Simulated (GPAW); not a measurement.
# CdTe (P6_3mc) in GPAW: reference runs

Reference runs on CdTe: the cell as given.

Everything below comes from runs of GPAW 26.7.0. Logs are shortened: lines on timing, memory, paths and dates and some standing lists are left out, and cuts for length are marked. The log counts tension as positive stress, the text compression.

## (1) The crystal as given

It takes space group P6_3mc (No. 186, hexagonal). Conventional cell: a = 4.633 Å, b = 4.633 Å, c = 7.602 Å, α = 90.00°, β = 90.00°, γ = 120.00°. Around Te (site symmetry 3m) lie 4 Cd at 2.84 to 2.85 Å. Cd (site symmetry 3m) is surrounded by 4 Te at 2.84 to 2.85 Å.

Measurements of this composition are mostly on another form, of space group No. 216.

## (2) Single point, PBEsol

File run.py:

```python
from ase import Atoms
from ase.dft.bandgap import bandgap
from ase.io import write
from ase.units import Bohr, GPa
from gpaw import GPAW, PW, setup_paths
from gpaw.elf import elf_from_dft_calculation

setup_paths.insert(0, '.')

atoms = Atoms(['Te', 'Te', 'Cd', 'Cd'],
              cell=[[4.6332671542, 0.0, 0.0],
                    [-2.3166335771, 4.012527058, 0.0],
                    [0.0, 0.0, 7.60243218]],
              scaled_positions=[[0.6666666667, 0.3333333333, 0.87463544],
                                [0.3333333333, 0.6666666667, 0.37463544],
                                [0.6666666667, 0.3333333333, 0.50036456],
                                [0.3333333333, 0.6666666667, 0.00036456]],
              pbc=True)

calc = GPAW(mode=PW(600),
            xc='PBEsol',
            kpts={'size': (7, 7, 4), 'gamma': True},
            occupations={'name': 'fermi-dirac', 'width': 0.05},
            nbands=31,
            convergence={'density': 1e-05, 'energy': 1e-05},
            maxiter=150,
            txt='gpaw.txt')
atoms.calc = calc
energy = atoms.get_potential_energy()
forces = atoms.get_forces()
stress = atoms.get_stress()
calc.write('gs.gpw')
write('result.traj', atoms)
print(f'Energy: {energy:.6f} eV')
print('Forces (eV/A):')
print(forces.round(4))
print('Stress (GPa):', (stress / GPa).round(3))
print('Fermi level:', round(calc.get_fermi_level(), 4), 'eV')
print(f'Gap: {bandgap(calc)[0]:.4f} eV, direct: {bandgap(calc, direct=True)[0]:.4f} eV')

# fields on the real-space grid
write('density.cube', atoms, data=calc.get_pseudo_density() * Bohr**3)
write('potential.cube', atoms, data=calc.get_electrostatic_potential())
write('elf.cube', atoms, data=elf_from_dft_calculation(calc).data)
```

Potentials or basis: PAW data sets generated in the run's folder for this functional, pw.

Launch:

```sh
$ gpaw-setup -f PBEsol Cd Te
$ OMP_NUM_THREADS=1 python run.py
```

gpaw.txt:

```text
__  _  _
 | _ |_)|_||  |
 |__||  | ||/\| - 26.7.0

Input parameters:
  mode=PW(ecut=600.0),
  convergence={'density': 1e-05, 'energy': 1e-05},
  kpts=MonkhorstPack(size=(7, 7, 4), gamma=True),
  maxiter=150,
  nbands=31,
  occupations=Occupations(name='fermi-dirac', width=0.05),
  xc=XC(name='PBEsol')

Diagonalizing LCAO Hamiltonian
Converting LCAO to pw mode

             Te

        Te   Cd

        Cd

Atoms  # Å, Bohr magnetons
|   | symbol |         x |        y |        z |    initial magnetic moments |
|---|--------|-----------|----------|----------|-----------------------------|
| 0 |     Te |  2.316634 | 1.337509 | 6.649357 | ( 0.0000,  0.0000,  0.0000) |
| 1 |     Te | -0.000000 | 2.675018 | 2.848141 | ( 0.0000,  0.0000,  0.0000) |
| 2 |     Cd |  2.316634 | 1.337509 | 3.803988 | ( 0.0000,  0.0000,  0.0000) |
| 3 |     Cd | -0.000000 | 2.675018 | 0.002772 | ( 0.0000,  0.0000,  0.0000) |

Unit cell  # Å
| periodic |         x |        y |        z |  lengths |     angles |
|----------|-----------|----------|----------|----------|------------|
|      yes |  4.633267 | 0.000000 | 0.000000 | 4.633267 |  90.000000 |
|      yes | -2.316634 | 4.012527 | 0.000000 | 4.633267 |  90.000000 |
|      yes |  0.000000 | 0.000000 | 7.602432 | 7.602432 | 120.000000 |

Number of symmetries: 6
Symmetry operations  # r_c * U_cc + t_c -> r_c
|   | kind |            matrix            |
|---|------|------------------------------|
| 0 |  σ   |  1, 1, 0,  0,-1, 0,  0, 0, 1 |
| 1 |  E   |  1, 0, 0,  0, 1, 0,  0, 0, 1 |
| 2 |  C3  |  0, 1, 0, -1,-1, 0,  0, 0, 1 |
| 3 |  σ   |  0,-1, 0, -1, 0, 0,  0, 0, 1 |
| 4 |  σ   | -1, 0, 0,  1, 1, 0,  0, 0, 1 |
| 5 |  C3  | -1,-1, 0,  1, 0, 0,  0, 0, 1 |

BZ-sampling:
  Number of BZ points: 196
  Number of IBZ points: 28

  Monkhorst-Pack size: [7, 7, 4]
  Monkhorst-Pack shift: [0.0, 0.0, 0.125]

K-points  # in reciprocal-cell coordinates
|     |                                coordinates |     weight |
|-----|--------------------------------------------|------------|
|   0 | (  0.00000000,   0.00000000,   0.00000000) | 0.00510204 |
|   1 | (  0.00000000,   0.00000000,   0.25000000) | 0.01020408 |
|   2 | (  0.00000000,   0.00000000,   0.50000000) | 0.00510204 |
|   3 | (  0.14285714,   0.00000000,  -0.25000000) | 0.03061224 |
|   4 | (  0.14285714,   0.00000000,   0.00000000) | 0.03061224 |
|   5 | (  0.14285714,   0.00000000,   0.25000000) | 0.03061224 |
|   6 | (  0.14285714,   0.00000000,   0.50000000) | 0.03061224 |
|   7 | (  0.28571429,  -0.14285714,   0.00000000) | 0.03061224 |
|   8 | (  0.28571429,  -0.14285714,   0.25000000) | 0.06122449 |
|   9 | (  0.28571429,  -0.14285714,   0.50000000) | 0.03061224 |
| ... |                                            |            |
|  27 | (  0.42857143,   0.42857143,   0.50000000) | 0.03061224 |

Plane wave coefficients: 4740
Cutoff: 600.0 eV

Spin-components: 1 (collinear spins)
Bands:           31
Projectors:      22
Spin-degeneracy: 2
Datatype:        complex128

Parallelization:
  kpt:    1
  domain: 1
  band:   1

Density:
  Valence electrons: 36.0
  Components: 1
  Grid points: [27 27 45]
  Charge: 0.0  # |e|

Potential:
  Grid points: [27 27 45]

species:
  Te:
    name:    Tellurium
    Z:       52.0
    valence: 6
    core:    46
    charge:  0.0  # [|e|]
    compensation charges:
      type: gauss
      rc: 0.36  # [Å]
      lmax: 2
    cutoffs:
      filter: 2.09  # [Å]
      core: 3.17  # [Å]
    projectors
    | kind |    occ | energy [eV] | rcut [Å] |
    |------|--------|-------------|----------|
    |   5s |  2.000 |     -15.132 |    1.180 |
    |   5p |  4.000 |      -5.970 |    1.196 |
    |    s |        |      12.080 |    1.180 |
    |    p |        |      21.241 |    1.196 |
    |    d |        |       0.000 |    1.238 |

    Using partial waves for Te as LCAO basis

  Cd:
    name:    Cadmium
    Z:       48.0
    valence: 12
    core:    36
    charge:  0.0  # [|e|]
    compensation charges:
      type: gauss
      rc: 0.38  # [Å]
      lmax: 2
    cutoffs:
      filter: 2.12  # [Å]
      core: 2.62  # [Å]
    projectors
    | kind |    occ | energy [eV] | rcut [Å] |
    |------|--------|-------------|----------|
    |   5s |  2.000 |      -5.696 |    1.191 |
    |   5p |  0.000 |      -1.145 |    1.228 |
    |   4d | 10.000 |     -11.735 |    1.164 |
    |    s |        |      21.516 |    1.191 |
    |    p |        |      26.066 |    1.228 |
    |    d |        |      15.476 |    1.164 |

    Using partial waves for Cd as LCAO basis

Reference energy: -673628.437856  # eV

eigensolver:
  PPCG
  Converge bands: occupied
  niter=2

density mixing:
  MSR1-Mixer
  Pratt-step length: 0.05
  Maximum mixing coefficient: 0.75
  Old densities: 10
  SVD Regularization: 0.005
  Good broyden scale: 1.0
  Trust region scale: 1.0
  Backstep threshold: 4.0
  History deletion threshold: 6.0
  Fourier metric: weight=20.0, sigma=0.015

occupation numbers:
  Fermi-Dirac:
    width: 0.0500  # eV

poisson solver:
  ecut: 4800.0  # eV

xc functional:
  name: PBEsol with 2 nearest neighbor stencil

convergence criteria:
- Maximum integral of absolute [dens]ity change: 1e-05 electrons / valence electron
- Maximum [total energy] change in last 3 cyles: 1e-05 eV / valence electron
- Maximum integral of absolute [eigenst]ate change: 4e-08 eV^2 / valence electron
maximum number of iterations: 150

SCF iterations
|iter     | |      energy | eigst |  dens |
|---------|-|-------------|-------|-------|
|iter:   1| |  -11.937031 | -0.39 |       |
|iter:   2| |  -11.846698 | -2.32 | -1.27 |
|iter:   3| |  -11.492962 | -1.63 | -1.31 |
|iter:   4| |  -11.487192 | -3.34 | -1.79 |
|iter:   5| |  -11.485669 | -3.71 | -2.28 |
|iter:   6| |  -11.485717 | -5.36 | -2.98 |
|iter:   7| |  -11.485725c| -6.41 | -3.51 |
|iter:   8| |  -11.485724c| -6.99 | -3.98 |
|iter:   9| |  -11.485724c| -7.44c| -4.75 |
|iter:  10| |  -11.485724c| -8.15c| -5.27c|

Converged in 10 steps
Energy contributions relative to reference atoms: (reference = -673628.437856)

Energy contributions:
  Kinetic:          27.097053
  Coulomb:         -25.584538
  Zero:              0.483522
  External:          0.000000
  Xc:              -13.481744
  Entropy:          -0.000036
  Spinorbit:         0.000000
  ----------------------------
  Free energy:     -11.485743
  Extrapolated:    -11.485724

dipole moment: (-0.000067, -0.000139, -19.905060)  # |e|*Ang

Fermi level: 3.549
Eigenvalues  # (at kpt = [0.000, 0.000, 0.000])
| band index |      eig [eV] | occ [0-2] |
|------------|---------------|-----------|
|          0 |        -7.786 |     2.000 |
|        ... |               |           |
|         10 |        -4.621 |     2.000 |
|         11 |        -4.320 |     2.000 |
|         12 |        -1.058 |     2.000 |
|         13 |         2.472 |     2.000 |
|         14 |         2.472 |     2.000 |
|         15 |         3.156 |     1.999 |
[... 8 lines left out ...]
|         24 |         8.883 |     0.000 |
|         25 |        10.391 |     0.000 |
|        ... |               |           |
|         30 |        12.179 |     0.000 |

Gap: 0.586 eV
Transition (v -> c):
  (s=0, k=0, n=17, [0.00, 0.00, 0.00]) -> (s=0, k=0, n=18, [0.00, 0.00, 0.00])
No difference between direct/indirect transitions

Forces  # eV/Ang
|        x |       y |        z |
|----------|---------|----------|
|  0.00000 | 0.00000 |  0.00635 |  # Te   0
| -0.00000 | 0.00000 |  0.00643 |  # Te   1
|  0.00000 | 0.00000 | -0.00613 |  # Cd   2
| -0.00000 | 0.00000 | -0.00651 |  # Cd   3

Stress tensor  # eV/Ang^3
|         x |         y |        z |
|-----------|-----------|----------|
|  0.009907 | -0.000000 | 0.000000 |
| -0.000000 |  0.009907 | 0.000000 |
|  0.000000 |  0.000000 | 0.010129 |

# Writing to gs.gpw (mode='')
```

Run time: 2.7 min. Hardware: 1 thread of Intel Xeon at 2.50GHz (Skylake/Cascade Lake), shared host; peak memory 0.28 GiB.

Results:

```yaml
Free_energy: -11.4857 eV
Pressure: -1.6 GPa
Largest_force: 0.007 eV/Å
Band_gap_on_the_k_mesh: 0.59 eV, direct
```

Forces on the atoms (eV/Å):
```
Te   0.000  0.000  0.006
Te   0.000  0.000  0.006
Cd   0.000  0.000 -0.006
Cd   0.000  0.000 -0.007
```

Levels at points of the mesh, in eV from the valence-band top:
| k point | band 16 | band 17 | band 18 | band 19 | band 20 | band 21 |
| --- | --- | --- | --- | --- | --- | --- |
| (0.00, 0.00, 0.00) | -0.07 | 0.00 | 0.00 | 0.59 | 1.54 | 4.50 |
| (0.00, 0.00, 0.50) | -0.40 | -0.40 | -0.40 | 1.90 | 1.90 | 4.95 |

Caveat: spin-orbit coupling is left out, which moves the levels of the heavy elements.
